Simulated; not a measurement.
## Energy ranking of HfZrC2 structures

All numbers below come from an electronic-structure code, DFT PBE, scalar-relativistic, plane waves, PAW. Settings: cutoff 420 eV, Γ-centred meshes no coarser than 0.19 Å⁻¹ for metals and 0.3 Å⁻¹ for insulators (2π included), Gaussian smearing.

Temperature and zero-point effects are left out. Larger cells and other orderings weren't all tried, so the list isn't exhaustive. For metals, differences of a few meV/atom aren't resolved. Spin–orbit coupling is left out. No run is spin-polarised.

```json
{"#": "1", "started from": "sites of a reported LiRhO2 cell", "space group": "R-3m (No. 166)", "atoms": "4", "V (Å³/atom)": "12.8", "ΔE (meV/atom)": "0", "gap on mesh (eV)": "0.00"}
{"#": "2", "started from": "database cell", "space group": "P4/mmm (No. 123)", "atoms": "4", "V (Å³/atom)": "12.8", "ΔE (meV/atom)": "1", "gap on mesh (eV)": "0.00"}
```

The first two are tied within the noise. The first: Space group R-3m (No. 166), trigonal, a = 3.309 Å, c = 16.211 Å. Around Zr lie 6 C at 2.35 Å; Hf has 6 C at 2.33 Å; C has 3 Hf at 2.33 Å and 3 Zr at 2.35 Å. Its energy against the elements is -0.89 eV/atom. Energies over the elements count from the lowest elemental structures computed at the same level, with no empirical corrections.

```xyz
4
Lattice="1.6546 0.9553 5.4036 -1.6546 0.9553 5.4036 0.0000 -1.9106 5.4036" Properties=species:S:1:pos:R:3 pbc="T T T"
Zr    0.0000    0.0000    0.0000
Hf    0.0000    0.0000    8.1054
C     0.0000    0.0000    4.0351
C     0.0000    0.0000   12.1757
```

The second: Space group P4/mmm (No. 123), tetragonal, a = 3.309 Å, c = 4.680 Å. Around Zr lie 6 C at 2.34 Å; around Hf lie 6 C at 2.34 Å; C on Wyckoff site b (1 atom of the primitive cell) is coordinated by 2 Hf at 2.34 Å and 4 Zr at 2.34 Å; C on Wyckoff site c (1 atom of the primitive cell) is coordinated by 2 Zr at 2.34 Å and 4 Hf at 2.34 Å.

Time and hardware: 9 of the runs behind this (inputs of 2 to 4 atoms) took 2.5 s to 6.3 min of wall time each (median 28 s), on 1 to 8 threads of various Arm Neoverse and Intel Xeon processors (where recorded). Launch command of the longest: `dft run input.yaml --threads 1 --pin off --max-ram 2560MiB --backend cpu --events-out ev --progress --plain --runs-dir out`. Some hosts were shared, so the times are rough. The program was a development build.
